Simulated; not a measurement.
YTiGe: pressure against volume

A database entry relaxed whole under r2SCAN (P4/nmm):

```yaml
crystal:
  lattice:
    - [4.06008, 0.00000, 0.00000]
    - [0.00000, 4.06008, 0.00000]
    - [0.00000, 0.00000, 7.64394]
  atoms:
    - { symbol: Y, position: [0.50000, 0.00000, 0.65715] }
    - { symbol: Y, position: [0.00000, 0.50000, 0.34285] }
    - { symbol: Ti, position: [0.00000, 0.00000, 0.00000] }
    - { symbol: Ti, position: [0.50000, 0.50000, 0.00000] }
    - { symbol: Ge, position: [0.50000, 0.00000, 0.24215] }
    - { symbol: Ge, position: [0.00000, 0.50000, 0.75785] }
```

The cell was scaled uniformly, its shape held, and the atoms relaxed at each volume with plane-wave PAW DFT (r2SCAN, 500 eV, 8×8×5 Γ-centred mesh, fermi-dirac occupations of width 0.100 eV; no spin, no spin-orbit coupling). One row is withheld.

```csv
volume (Å³/atom),energy over the lowest (meV/atom),pressure (GPa)
19.741,24.5,6.56
20.161,10.5,4.14
20.581,?,?
21.001,0.0,0.02
21.421,2.3,-1.74
21.841,9.1,-3.32
22.261,19.7,-4.73
```

Fit the pressures of the other rows to the third-order Birch-Murnaghan form.

With f = [(V₀/V)^(2/3) − 1]/2 and P = 3B₀f(1 + 2f)^(5/2)[1 + 3(B₀′ − 4)f/2], least squares gives V₀ = 21.00 Å³ an atom, B₀ = 92.4 GPa and B₀′ = 4.3; the rows miss the fit by less than 0.01 GPa. The slope of the energies differs from these pressures by less than 0.05 GPa.

What does the withheld row hold?

The fit gives 1.97 GPa at 20.581 Å³; the run gave 1.97 GPa and 2.5 meV an atom.

Caveats: the shape of the cell was held, so B₀ is an upper bound where the axes differ in stiffness; 0 K, fixed nuclei; the symmetry was kept, and this need not be the phase that is stable at 0 K; one mesh for all volumes; pressure is positive in compression.

Cost: 8 timed runs behind this (inputs of 6 atoms) took 61 s to 2.2 min of wall time each (median 1.7 min), on 2 threads of Arm Neoverse V1. Launch command: `dft run input.yaml --threads 2 --pin off --max-ram 5632MiB --backend cpu --events-out ev --progress --plain --runs-dir out`. The hosts were shared, so the times are rough. The program was a development build.
